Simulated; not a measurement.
# How far is PAW off for ZrB?

```
Zr B
1.0
     0.00000    2.32500    2.32500
     2.32500    0.00000    2.32500
     2.32500    2.32500    0.00000
Zr B
1 1
Cartesian
  0.0000 0.0000 0.0000
  2.3250 2.3250 2.3250
```

Atoms are numbered in the order listed.

The cell comes from COD entry 9008776, which wasn't checked; take it as a given geometry.

Spin polarisation is left out, and whether a magnetic state lies lower isn't shown here.

All numbers are computed: DFT, PBEsol, PAW with the program's default frozen-core files, scalar-relativistic; DFT, PBEsol, all-electron PAW with datasets made for the crystal, scalar-relativistic; DFT, PBEsol, all-electron LAPW, scalar-relativistic.

For PAW: a Γ-centred 14×14×14 k mesh, Fermi–Dirac smearing of 0.05 eV, cutoff 420 eV, no spin polarisation; the PAW files were made with PBE, and the program remakes their frozen cores for this functional. The crystal-made all-electron datasets (AE datasets) take a cutoff of 260 eV at this cell. LAPW targets a basis error of 0.25 meV/atom. The runs share mesh, smearing and spin set-up. Plane-wave (PAW) pressures include the program's estimate of the Pulay term.

Stress and pressure are positive in compression.

Levels count from the Fermi level.

```
                      quantity     PAW  AE datasets    LAPW
                pressure (GPa)   29.39        29.42   29.42
highest filled level at K (eV)  -0.693       -0.693  -0.693
  lowest empty level at K (eV)   0.309        0.309   0.309
highest filled level at U (eV)  -0.693       -0.693  -0.693
  lowest empty level at U (eV)   0.309        0.309   0.309
highest filled level at Γ (eV)  -8.293       -8.293  -8.293
  lowest empty level at Γ (eV)   1.907        1.908   1.908
```

PAW's pressure differs from the LAPW value by -0.03 GPa.

Run times: 3 timed runs behind this (inputs of 2 atoms) took 9.5 to 19 s of wall time each, on one thread of Intel Xeon Platinum 8488C (Sapphire Rapids). Launch command: `dft run input.yaml --threads 1 --pin off --max-ram 3072MiB --backend cpu --events-out ev --progress --plain --runs-dir out`. The hosts were shared, and the program was a development build.
